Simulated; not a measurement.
**FeS: starts and ends of a spin-polarised SCF**

Is FeS magnetic at this level, in which order, and do all starts find it? Single-point runs from several starts follow. FeS is taken in the deposited crystal structure (space group P6_3/mmc), 4 atoms in the cell. Source: COD entry 1504400, which need not be the ambient phase.

Method: DFT PBE, PAW, plane waves, scalar-relativistic.

### Step 1. The system as given

It takes space group P6_3/mmc (No. 194, hexagonal). The conventional cell has a = 3.445 Å, b = 3.445 Å, c = 5.763 Å, α = 90.00°, β = 90.00°, γ = 120.00°. Fe (site symmetry -3m) is surrounded by 6 S at 2.46 Å. S (site symmetry -6m2) is surrounded by 6 Fe at 2.46 Å.

Coordinates:

```
Fe S
1.0
     3.44500    0.00000    0.00000
    -1.72250    2.98346    0.00000
     0.00000    0.00000    5.76300
Fe S
2 2
Direct
  0.00000 0.00000 0.00000
  0.00000 0.00000 0.50000
  0.33333 0.66667 0.25000
  0.66667 0.33333 0.75000
```

In tables a label like S4 counts atoms in the order of input.yaml; a structure file may count by element.

First come: parallel moments, plain SCF; opposed moments +-, plain SCF; no spin polarisation; spin on, no moments given (the program may seed its own), plain SCF. What is tried next depends on their ends.

“Plain SCF” means no search for lower states. Ends within 0.2 meV/atom and 0.1 μB count as one state.

Moments by site are taken inside atomic spheres; the rest lies between them.

### Step 2. Parallel moments, plain SCF

File input.yaml:

```yaml
crystal:
  lattice:
    - [3.44500108, 0.0, 0.0]
    - [-1.72250054, 2.98345845, 0.0]
    - [0.0, 0.0, 5.763]
  atoms:
    - { symbol: Fe, position: [0.0, 0.0, 0.0], spin: 4.0 }
    - { symbol: Fe, position: [0.0, 0.0, 0.5], spin: 4.0 }
    - { symbol: S, position: [0.33333333, 0.66666667, 0.25] }
    - { symbol: S, position: [0.66666667, 0.33333333, 0.75] }
magnetization:
  spin_polarized: true
hamiltonian:
  xc: pbe
  pseudopotentials: { kind: paw }
basis:
  ecutwfc: 420
kpoints:
  mp_grid: { grid: [7, 7, 4] }
scf:
  occupations: { method: fermi_dirac, width: 0.05 }
  lower_state_search: "off"
output:
  forces: true
  stress: true
```

Standard output, shortened:

```text
[...]
Pseudopotentials: kind: paw
Pseudopotential: Fe, paw, valence charge 16, recommended cutoff 420 eV (normal), Fe.paw
Pseudopotential: S, paw, valence charge 6, recommended cutoff 420 eV (normal), S.paw
Functional definition: PBE
[...]
Crystal: 4 atoms, lattice volume = 59.232 Å³
Basis set: ecut = 420 eV, 1135 PW (Γ), exchange–correlation on 48×48×80 points (8 copies of the dense FFT grid, shifted against one another)
Bands: 32, of which v1, the nominal top of the filled ones, is band 22 counted from 1 (21 counted from 0)
Symmetry: 24 space group operations
Space group: P63/mmc (ITA 194), of the structure as read, at distance tolerance 3.9e-5 Å
Magnetic group: BNS 194.263 (UNI 1493), of the structure as read, at distance tolerance 3.9e-5 Å
k-points: 24 of 196
[...]
Starting moments: Σ|m| = 8 μB on 2 of 4 sites
[...]
SCF iter   1: F=—  HF=-10767.423625 eV  |F-HF|=—  |Δ(HF+E_count)|=         —  Δρ=1.70e-1 (↑3.41e-2 ↓1.70e-1)  dr2=1.75e1  dr2_m=4.45e0  M=4.759 μB ∫|m|=4.870 μB  β_m=0.30  ethr=3.10e-3  ⟨swp⟩=5.5  Hψ=5986  notcnv=0
[...]
spin=Collinear: Kerker preconditioning applied to the charge; magnetization (m = ρ↑ − ρ↓) channel mixes plain (no charge-response kernel on spin).
[...]
spin-set hold released at iteration 2 (the charge has settled, or the pull on large starting moments outlasts its swing): the magnetisation degrees of freedom join the quasi-Newton model from the next iteration; the mixer history was flushed
[...]
SCF iter  12: F=-10765.814687 eV  HF=-10765.814687 eV  |F-HF|=1.27e-9  |Δ(HF+E_count)|=   1.22e-7  Δρ=3.90e-6 (↑3.90e-6 ↓2.34e-6)  dr2=5.42e-9  dr2_m=4.12e-9  M=5.667 μB ∫|m|=5.735 μB  ethr=9.02e-11  ⟨swp⟩=2.0  Hψ=4615  notcnv=0
[...]
SCF converged after 12 iterations
Magnetization: 5.6669 μB (24.8335 up, 19.1665 down)
Absolute magnetization: 5.7347 μB (∫|ρ↑−ρ↓|, with the PAW one-centre terms)
Spin contamination: 0.0926 ħ² per cell (⟨S²⟩ above its minimum at these occupations)
Per-site moments (μB) at R_I (Å): [(2.6463453452791295, 1.0130861749791296), (2.6463453452791295, 1.0130861749791298), (0.09574382411486686, 1.0130861749791298), (0.09574382411486758, 1.0130861749791296)]
Free energy (F): -10765.814687 eV
[...]
E sigma→0 (E₀):  -10765.793025 eV
Entropy (-TS):   -0.043324 eV (-10.831 meV/atom)
Fermi energy:    12.381286 eV
[...]
--- Forces (eV/Å), atoms counted from 1 ---
  atom   1  Fe    -0.00000000    -0.00000000    -0.00000000
  atom   2  Fe    -0.00000000    -0.00000000     0.00000000
  atom   3  S      0.00000000    -0.00000000     0.00000000
  atom   4  S      0.00000000     0.00000000    -0.00000000
[...]
--- Stress (GPa, compression-positive) ---
       -5.868888       0.000000      -0.000000
       -0.000000      -5.868888      -0.000000
       -0.000000      -0.000000      -5.630102
  P = ⅓ Tr σ = -5.7893 GPa (-57.893 kbar)
```

Run time: 3.4 s. Hardware: 2 threads of an x86-64 CPU, shared host; peak memory 0.48 GiB.

End: ferromagnetic, site moments Fe1 2.65, Fe2 2.65 μB, total 5.67 μB per cell, no gap on the k-mesh.

### Step 3. Opposed moments +-, plain SCF

input.yaml, as its differences from that of step 2:

```diff
@@ -7,3 +7,3 @@
     - { symbol: Fe, position: [0.0, 0.0, 0.0], spin: 4.0 }
-    - { symbol: Fe, position: [0.0, 0.0, 0.5], spin: 4.0 }
+    - { symbol: Fe, position: [0.0, 0.0, 0.5], spin: -4.0 }
     - { symbol: S, position: [0.33333333, 0.66666667, 0.25] }
```

Standard output:

```text
[... 12 lines as in an earlier run ...]
Symmetry: 12 space group operations
Space group: P-3m1 (ITA 164), of the structure as read, at distance tolerance 3.9e-5 Å
Magnetic group: BNS 194.269 (UNI 1499), of the structure as read, at distance tolerance 3.9e-5 Å
k-points: 28 of 196
[... 6 lines as in an earlier run ...]
Starting moments: Σ|m| = 8 μB on 2 of 4 sites
Starting magnetic order: altermagnet, g-wave, bulk spin-momentum locking; spin-degenerate planes through Γ normal to [0 0 1], [1 -1 0], [1 2 0], [2 1 0] of the run's lattice
[... 2 lines as in an earlier run ...]
SCF iter   1: F=—  HF=-10767.635095 eV  |F-HF|=—  |Δ(HF+E_count)|=         —  Δρ=1.08e-1 (↑1.08e-1 ↓1.08e-1)  dr2=1.53e1  dr2_m=3.12e0  M=0.000 μB ∫|m|=5.263 μB  β_m=0.30  ethr=3.10e-3  ⟨swp⟩=4.5  Hψ=6784  notcnv=0
preconditioner: auto → Kerker (q_TF=auto, 2.596 Å⁻¹)  [metal: Δε(μ)=0.068 eV  Ē_g=9.488 eV  σ=0.050 eV  W_gap=0.31  n_scr=22 (ndim 8)  ℏωp=25.5 eV  f_vac=0.000  D(μ)=4.90/eV (n_scr^D=54)]
[... 1 line as in an earlier run ...]
SCF iter   2: F=—  HF=-10765.946322 eV  |F-HF|=—  |Δ(HF+E_count)|=    1.69e0  Δρ=4.07e-2 (↑4.07e-2 ↓4.07e-2)  dr2=5.43e-1  dr2_m=6.19e-1  M=0.000 μB ∫|m|=6.652 μB  β_m=0.30  ethr=3.10e-3  ⟨swp⟩=3.0  Hψ=4084  notcnv=0  defer=146
Mixer restart at iter 2: flushing history
[... 1 line as in an earlier run ...]
SCF iter   3: F=—  HF=-10765.946872 eV  |F-HF|=—  |Δ(HF+E_count)|=   5.50e-4  Δρ=3.11e-2 (↑3.10e-2 ↓3.11e-2)  dr2=1.96e-1  dr2_m=4.61e-1  M=-0.000 μB ∫|m|=6.464 μB  β_m=0.56  ethr=1.23e-3  ⟨swp⟩=2.2  Hψ=3060  notcnv=0  defer=122
SCF iter   4: F=—  HF=-10766.051747 eV  |F-HF|=—  |Δ(HF+E_count)|=   1.05e-1  Δρ=1.64e-2 (↑1.64e-2 ↓1.63e-2)  dr2=1.07e-1  dr2_m=9.59e-2  M=0.003 μB ∫|m|=6.403 μB  β_m=0.75  ethr=4.45e-4  ⟨swp⟩=2.1  Hψ=2486  notcnv=0  defer=122
SCF iter   5: F=—  HF=-10766.082678 eV  |F-HF|=—  |Δ(HF+E_count)|=   3.09e-2  Δρ=3.69e-3 (↑3.08e-3 ↓3.69e-3)  dr2=1.36e-2  dr2_m=2.40e-3  M=-0.029 μB ∫|m|=6.232 μB  β_m=0.88  ethr=2.43e-4  ⟨swp⟩=2.4  Hψ=3350  notcnv=0  defer=124
SCF iter   6: F=—  HF=-10766.112815 eV  |F-HF|=—  |Δ(HF+E_count)|=   3.01e-2  Δρ=2.13e-2 (↑2.13e-2 ↓1.88e-2)  dr2=8.76e-1  dr2_m=6.78e-2  M=0.313 μB ∫|m|=6.191 μB  β_m=0.51  ethr=3.10e-5  ⟨swp⟩=2.0  Hψ=3290  notcnv=0  defer=124  recentre
SCF iter   7: F=—  HF=-10766.085667 eV  |F-HF|=—  |Δ(HF+E_count)|=   2.71e-2  Δρ=1.27e-3 (↑1.22e-3 ↓1.27e-3)  dr2=1.34e-3  dr2_m=3.08e-4  M=-0.005 μB ∫|m|=6.202 μB  β_m=0.75  ethr=3.10e-5  ⟨swp⟩=2.2  Hψ=3303  notcnv=0  defer=124
SCF iter   8: F=—  HF=-10766.087398 eV  |F-HF|=—  |Δ(HF+E_count)|=   1.73e-3  Δρ=6.22e-4 (↑6.22e-4 ↓5.09e-4)  dr2=2.43e-4  dr2_m=7.35e-5  M=0.001 μB ∫|m|=6.206 μB  β_m=0.87  ethr=3.06e-6  ⟨swp⟩=2.0  Hψ=3218  notcnv=0  defer=124
SCF iter   9: F=—  HF=-10766.087565 eV  |F-HF|=—  |Δ(HF+E_count)|=   1.67e-4  Δρ=2.72e-4 (↑2.72e-4 ↓2.52e-4)  dr2=9.39e-5  dr2_m=1.33e-5  M=-0.000 μB ∫|m|=6.207 μB  β_m=0.93  ethr=5.53e-7  ⟨swp⟩=2.0  Hψ=2927  notcnv=0  defer=124
SCF iter  10: F=—  HF=-10766.087564 eV  |F-HF|=—  |Δ(HF+E_count)|=   3.23e-7  Δρ=1.60e-4 (↑1.60e-4 ↓1.36e-4)  dr2=3.21e-5  dr2_m=2.62e-6  M=-0.000 μB ∫|m|=6.207 μB  β_m=0.97  ethr=2.14e-7  ⟨swp⟩=1.0  Hψ=1668  notcnv=0  defer=124
SCF iter  11: F=—  HF=-10766.087564 eV  |F-HF|=—  |Δ(HF+E_count)|=   6.34e-7  Δρ=4.57e-5 (↑4.52e-5 ↓4.57e-5)  dr2=2.50e-6  dr2_m=2.89e-7  M=0.000 μB ∫|m|=6.205 μB  β_m=0.98  ethr=7.29e-8  ⟨swp⟩=2.1  Hψ=2101  notcnv=0  defer=124
SCF iter  12: F=—  HF=-10766.087564 eV  |F-HF|=—  |Δ(HF+E_count)|=   4.57e-7  Δρ=1.52e-5 (↑1.52e-5 ↓1.26e-5)  dr2=1.99e-7  dr2_m=3.45e-8  M=-0.000 μB ∫|m|=6.205 μB  β_m=0.99  ethr=5.69e-9  ⟨swp⟩=2.5  Hψ=2615  notcnv=0  defer=124
SCF iter  13: F=-10766.087564 eV  HF=-10766.087564 eV  |F-HF|=1.17e-8  |Δ(HF+E_count)|=   1.10e-7  Δρ=4.97e-6 (↑4.97e-6 ↓4.77e-6)  dr2=2.51e-8  dr2_m=4.47e-9  M=0.000 μB ∫|m|=6.205 μB  ethr=2.27e-10  ⟨swp⟩=4.0  Hψ=5085  notcnv=0
SCF 1 converged in 13 iterations: F = -10766.087564 eV  dr2 = 2.51e-8
SCF converged after 13 iterations
Magnetization: 0.0000 μB (22.0000 up, 22.0000 down)
Absolute magnetization: 6.2080 μB (∫|ρ↑−ρ↓|, with the PAW one-centre terms)
Spin contamination: 3.0035 ħ² per cell (⟨S²⟩ above its minimum at these occupations)
Per-site moments (μB) at R_I (Å): [(2.900217366996995, 1.0130861749791296), (-2.90019950107171, 1.0130861749791298), (-5.892553842143196e-7, 1.0130861749791298), (-5.892553837056782e-7, 1.0130861749791296)]
Free energy (F): -10766.087564 eV
Harris-Foulkes:  -10766.087564 eV  (|F-HF|=1.17e-8)
Internal energy: -10766.050307 eV  (E = F + TS)
E sigma→0 (E₀):  -10766.068936 eV
Entropy (-TS):   -0.037258 eV (-9.314 meV/atom)
Fermi energy:    12.498912 eV
--- Per-component energies (eV) ---
  E_band       = -580.642562
  E_kinetic    = 905.673092
  E_local      = -5733.978853  (includes V_loc(G=0)·N_el)
  E_nonlocal   = 509.458664
  E_hartree    = 2414.797444
  E_xc         = -426.240123
  E_vxc        = -473.601911  (∫ρ·V_xc dr)
  E_paw        = -3940.199948  (= ΣΔE_a)
  E_vpaw       = -617.781147  (= ΣTr[D̂ρ^β])
  E_aug_tail   = 0.001899  (compensation charges beyond the density's cutoff)
  E_ewald      = -4495.562481
  E_smearing   = -0.037258  (= −TS)
  E_closure    = 0.000000  (closes the sum)
  Σ components = -10766.087564   (vs F -10766.087564, Δ=0.00e0)
--- Forces (eV/Å), atoms counted from 1 ---
  atom   1  Fe    -0.00000000    -0.00000000     0.00000000
  atom   2  Fe     0.00000000     0.00000000     0.00000000
  atom   3  S     -0.00000000    -0.00000000    -0.00000473
  atom   4  S     -0.00000000     0.00000000     0.00000473
  max |Σ_I F_I| component: 2.78e-17 eV/Å
--- Stress (GPa, compression-positive) ---
       -2.349091       0.000000       0.000000
       -0.000000      -2.349091      -0.000000
        0.000000      -0.000000      -2.618362
  P = ⅓ Tr σ = -2.4388 GPa (-24.388 kbar)
```

It took 3.4 s on 2 threads of an x86-64 CPU, shared host; peak memory 0.5 GiB.

End: antiferromagnetic (magnetic neighbours of Fe1 with a moment over 0.3 of its own that point the other way: 2 of 2 at 2.88 Å, 0 of 6 at 3.45 Å), site moments Fe1 2.90, Fe2 -2.90 μB, total 0.00 μB per cell, no gap on the k-mesh. It lies 68.2 meV/atom below the lowest state so far (step 2).

### Step 4. No spin polarisation

input.yaml, as its differences from that of step 3:

```diff
@@ -6,8 +6,6 @@
   atoms:
-    - { symbol: Fe, position: [0.0, 0.0, 0.0], spin: 4.0 }
-    - { symbol: Fe, position: [0.0, 0.0, 0.5], spin: -4.0 }
+    - { symbol: Fe, position: [0.0, 0.0, 0.0] }
+    - { symbol: Fe, position: [0.0, 0.0, 0.5] }
     - { symbol: S, position: [0.33333333, 0.66666667, 0.25] }
     - { symbol: S, position: [0.66666667, 0.33333333, 0.75] }
-magnetization:
-  spin_polarized: true
 hamiltonian:
```

Standard output, shortened:

```text
[... 11 lines as in an earlier run ...]
Bands: 26, of which v1, the nominal top of the filled ones, is band 22 counted from 1 (21 counted from 0)
[... 8 lines as in an earlier run ...]
[...]
[... 2 lines as in an earlier run ...]
SCF iter   1: F=—  HF=-10765.106217 eV  |F-HF|=—  |Δ(HF+E_count)|=         —  Δρ=1.01e-2  dr2=1.72e-2  ethr=1.77e-3  ⟨swp⟩=5.1  Hψ=2494  notcnv=0
[...]
SCF iter   7: F=-10765.102588 eV  HF=-10765.102588 eV  |F-HF|=5.62e-10  |Δ(HF+E_count)|=   2.70e-8  Δρ=4.57e-6  dr2=9.11e-9  ethr=2.27e-10  ⟨swp⟩=4.0  Hψ=2125  notcnv=0
[...]
SCF converged after 7 iterations
Free energy (F): -10765.102588 eV
[...]
E sigma→0 (E₀):  -10765.072886 eV
Entropy (-TS):   -0.059403 eV (-14.851 meV/atom)
Fermi energy:    12.012771 eV
[...]
--- Forces (eV/Å), atoms counted from 1 ---
  atom   1  Fe    -0.00000000    -0.00000000     0.00000000
  atom   2  Fe    -0.00000000     0.00000000    -0.00000000
  atom   3  S     -0.00000000     0.00000000     0.00000000
  atom   4  S     -0.00000000    -0.00000000     0.00000000
[...]
--- Stress (GPa, compression-positive) ---
      -16.814635       0.000000       0.000000
        0.000000     -16.814635      -0.000000
        0.000000      -0.000000     -29.850398
  P = ⅓ Tr σ = -21.1599 GPa (-211.599 kbar)
```

It took 1.2 s on 2 threads of an x86-64 CPU, shared host; peak memory 0.47 GiB.

The state reached is non-magnetic (no spin polarisation), no gap on the k-mesh. It lies 246 meV/atom above the lowest state so far (step 3).

### Step 5. Spin on, no moments given (the program may seed its own), plain SCF

input.yaml, as its differences from that of step 4:

```diff
@@ -23 +23,3 @@
   stress: true
+magnetization:
+  spin_polarized: true
```

Standard output, shortened:

```text
band count auto-derived: 30 (N_el = 44.0; filled up to band 22; 27 by the electrons, moments and atoms)
[... 11 lines as in an earlier run ...]
Bands: 30, of which v1, the nominal top of the filled ones, is band 22 counted from 1 (21 counted from 0)
[... 11 lines as in an earlier run ...]
SCF iter   1: F=—  HF=-10770.060079 eV  |F-HF|=—  |Δ(HF+E_count)|=         —  Δρ=1.36e-1 (↑1.36e-1 ↓1.36e-1)  dr2=4.91e1  dr2_m=0.00e0  M=0.000 μB ∫|m|=0.000 μB  β_m=0.30  ethr=3.10e-3  ⟨swp⟩=4.5  Hψ=2715  notcnv=0
[...]
[... 1 line as in an earlier run ...]
[...]
SCF iter  13: F=-10765.814687 eV  HF=-10765.814687 eV  |F-HF|=3.39e-8  |Δ(HF+E_count)|=   5.98e-7  Δρ=1.22e-5 (↑1.09e-5 ↓1.22e-5)  dr2=5.35e-8  dr2_m=5.91e-8  M=5.667 μB ∫|m|=5.735 μB  ethr=2.27e-10  ⟨swp⟩=4.1  Hψ=4566  notcnv=0
[...]
SCF converged after 13 iterations
Magnetization: 5.6673 μB (24.8336 up, 19.1664 down)
Absolute magnetization: 5.7350 μB (∫|ρ↑−ρ↓|, with the PAW one-centre terms)
Spin contamination: 0.0927 ħ² per cell (⟨S²⟩ above its minimum at these occupations)
Per-site moments (μB) at R_I (Å): [(2.6465000045935096, 1.0130861749791296), (2.646500004593508, 1.0130861749791298), (0.09575255348850603, 1.0130861749791298), (0.09575255348850657, 1.0130861749791296)]
Free energy (F): -10765.814687 eV
[...]
E sigma→0 (E₀):  -10765.793025 eV
Entropy (-TS):   -0.043325 eV (-10.831 meV/atom)
Fermi energy:    12.381337 eV
[... 26 lines left out: energy terms, forces, stress ...]
```

Run time: 3 s. Hardware: 2 threads of an x86-64 CPU, shared host; peak memory 0.48 GiB.

This is the state of step 2 again (ferromagnetic), after 13 iterations.

### Step 6. Parallel moments scaled by 0.03, plain SCF

input.yaml, as its differences from that of step 5:

```diff
@@ -6,6 +6,8 @@
   atoms:
-    - { symbol: Fe, position: [0.0, 0.0, 0.0] }
-    - { symbol: Fe, position: [0.0, 0.0, 0.5] }
+    - { symbol: Fe, position: [0.0, 0.0, 0.0], spin: 0.12 }
+    - { symbol: Fe, position: [0.0, 0.0, 0.5], spin: 0.12 }
     - { symbol: S, position: [0.33333333, 0.66666667, 0.25] }
     - { symbol: S, position: [0.66666667, 0.33333333, 0.75] }
+magnetization:
+  spin_polarized: true
 hamiltonian:
@@ -23,3 +25 @@
   stress: true
-magnetization:
-  spin_polarized: true
```

Standard output, shortened:

```text
[... 11 lines as in an earlier run ...]
Bands: 27, of which v1, the nominal top of the filled ones, is band 22 counted from 1 (21 counted from 0)
[... 10 lines as in an earlier run ...]
Starting moments: Σ|m| = 0.24 μB on 2 of 4 sites
[... 2 lines as in an earlier run ...]
SCF iter   1: F=—  HF=-10770.059497 eV  |F-HF|=—  |Δ(HF+E_count)|=         —  Δρ=1.36e-1 (↑1.36e-1 ↓1.35e-1)  dr2=4.90e1  dr2_m=1.34e-3  M=0.225 μB ∫|m|=0.232 μB  β_m=1.00  ethr=3.10e-3  ⟨swp⟩=4.3  Hψ=4694  notcnv=0
[...]
[... 1 line as in an earlier run ...]
[...]
spin-set hold released at iteration 15 (site moments' squared step at or under half its running peak, from the soft ceiling on): the magnetisation degrees of freedom join the quasi-Newton model from the next iteration; the mixer history was flushed
[...]
SCF iter  26: F=-10765.814687 eV  HF=-10765.814687 eV  |F-HF|=3.94e-9  |Δ(HF+E_count)|=   1.64e-8  Δρ=3.15e-6 (↑3.15e-6 ↓2.26e-6)  dr2=5.67e-9  dr2_m=1.37e-9  M=5.667 μB ∫|m|=5.734 μB  ethr=1.33e-10  ⟨swp⟩=2.0  Hψ=3955  notcnv=0
[...]
SCF converged after 26 iterations
Magnetization: 5.6666 μB (24.8333 up, 19.1667 down)
Absolute magnetization: 5.7343 μB (∫|ρ↑−ρ↓|, with the PAW one-centre terms)
Spin contamination: 0.0926 ħ² per cell (⟨S²⟩ above its minimum at these occupations)
Per-site moments (μB) at R_I (Å): [(2.646206208705878, 1.0130861749791296), (2.646206208705879, 1.0130861749791298), (0.0957274738941181, 1.0130861749791298), (0.09572747389411854, 1.0130861749791296)]
Free energy (F): -10765.814687 eV
[...]
E sigma→0 (E₀):  -10765.793025 eV
Entropy (-TS):   -0.043324 eV (-10.831 meV/atom)
Fermi energy:    12.381234 eV
[... 26 lines left out: energy terms, forces, stress ...]
```

Wall time 5.1 s (2 threads of an x86-64 CPU, shared host); peak memory 0.47 GiB.

This is the state of step 2 again (ferromagnetic), after 26 iterations.

### Step 7. Moments ++ scaled by 0.4, plain SCF

input.yaml, as its differences from that of step 6:

```diff
@@ -6,4 +6,4 @@
   atoms:
-    - { symbol: Fe, position: [0.0, 0.0, 0.0], spin: 0.12 }
-    - { symbol: Fe, position: [0.0, 0.0, 0.5], spin: 0.12 }
+    - { symbol: Fe, position: [0.0, 0.0, 0.0], spin: 1.6 }
+    - { symbol: Fe, position: [0.0, 0.0, 0.5], spin: 1.6 }
     - { symbol: S, position: [0.33333333, 0.66666667, 0.25] }
```

Standard output, shortened:

```text
[... 11 lines as in an earlier run ...]
Bands: 29, of which v1, the nominal top of the filled ones, is band 22 counted from 1 (21 counted from 0)
[... 10 lines as in an earlier run ...]
Starting moments: Σ|m| = 3.2 μB on 2 of 4 sites
[... 2 lines as in an earlier run ...]
SCF iter   1: F=—  HF=-10769.654722 eV  |F-HF|=—  |Δ(HF+E_count)|=         —  Δρ=1.54e-1 (↑9.72e-2 ↓1.54e-1)  dr2=4.12e1  dr2_m=5.57e-1  M=2.023 μB ∫|m|=2.139 μB  β_m=0.30  ethr=3.10e-3  ⟨swp⟩=4.7  Hψ=5175  notcnv=0
[...]
[... 1 line as in an earlier run ...]
[...]
spin-set hold released at iteration 4 (site moments contracting): the magnetisation degrees of freedom join the quasi-Newton model from the next iteration; the mixer history was flushed
[...]
SCF iter  17: F=-10765.814687 eV  HF=-10765.814687 eV  |F-HF|=1.57e-9  |Δ(HF+E_count)|=   2.16e-8  Δρ=2.70e-6 (↑9.72e-7 ↓2.70e-6)  dr2=3.27e-9  dr2_m=8.01e-10  M=5.667 μB ∫|m|=5.734 μB  ethr=2.27e-10  ⟨swp⟩=3.7  Hψ=3896  notcnv=0
[...]
SCF converged after 17 iterations
Magnetization: 5.6668 μB (24.8334 up, 19.1666 down)
Absolute magnetization: 5.7345 μB (∫|ρ↑−ρ↓|, with the PAW one-centre terms)
Spin contamination: 0.0926 ħ² per cell (⟨S²⟩ above its minimum at these occupations)
Per-site moments (μB) at R_I (Å): [(2.6462738717155254, 1.0130861749791296), (2.6462738717155276, 1.0130861749791298), (0.0957345026615562, 1.0130861749791298), (0.0957345026615566, 1.0130861749791296)]
Free energy (F): -10765.814687 eV
[...]
E sigma→0 (E₀):  -10765.793025 eV
Entropy (-TS):   -0.043324 eV (-10.831 meV/atom)
Fermi energy:    12.381252 eV
[... 26 lines left out: energy terms, forces, stress ...]
```

Run time: 3.9 s. Hardware: 2 threads of an x86-64 CPU, shared host; peak memory 0.47 GiB.

This is the state of step 2 again (ferromagnetic), after 17 iterations.

(Part 1 of 2 ends here.)
